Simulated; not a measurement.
The system is FePt3 (Isoferroplatinum).

```
Pt Fe
1.0
     3.86400    0.00000    0.00000
     0.00000    3.86400    0.00000
     0.00000    0.00000    3.86400
Pt Fe
3 1
Direct
  0.50000 0.50000 0.00000
  0.50000 0.00000 0.50000
  0.00000 0.50000 0.50000
  0.00000 0.00000 0.00000
```

Base run:

* Program: an electronic-structure code
* Functional: r2SCAN
* Potentials or basis: built-in PAW
* Cutoff: 500 eV (not typed: the program's choice for these potentials)
* k mesh: 7 × 7 × 7
* Occupations: fermi-dirac, width 0.05 eV
* Spin: collinear spin, ferromagnetic start
* Starting moments: [0.0, 0.0, 0.0, 3.0] μB

Its results: band gap on the k mesh none (metal or under the smearing width); pressure 5.5 GPa; net moment 4.86 μB per cell; site moments Pt +0.48; Fe +3.55 μB.

The run is repeated on the same cell with these changes: functional from r2SCAN to BLYP; cutoff from 500 eV (not typed: the program's choice for these potentials) to 420 eV (not typed: the program's choice for these potentials). What comes out?

Band gap on the k mesh none (metal or under the smearing width); pressure 22.1 GPa; net moment 4.04 μB per cell; site moments Pt +0.33; Fe +3.13 μB.

Caveats: spin-orbit coupling is left out, which moves the levels of the heavy elements; the PAW data sets come from PBE, with cores solved anew for the run's functional, which leaves a small shift of forces and pressure; the magnetic or orbital state may not be the lowest (some runs); so large a pressure means that the cell lies far from this level's equilibrium, or that cutoff or potentials fall short (some runs).

Wall time of the runs with 4 atoms in the input: BLYP band structure, 11 s on 2 threads of Intel Xeon Platinum 8488C (Sapphire Rapids); r2SCAN band structure, 49 s on one thread of Intel Xeon at 2.3 GHz. Launch command of the longer: `dft run input.yaml --threads 1 --pin off --max-ram 3584MiB --backend cpu --events-out ev --progress --plain --runs-dir out`. Each time covers all that its run computed. The hosts were shared, so the times are rough. The program was a development build.
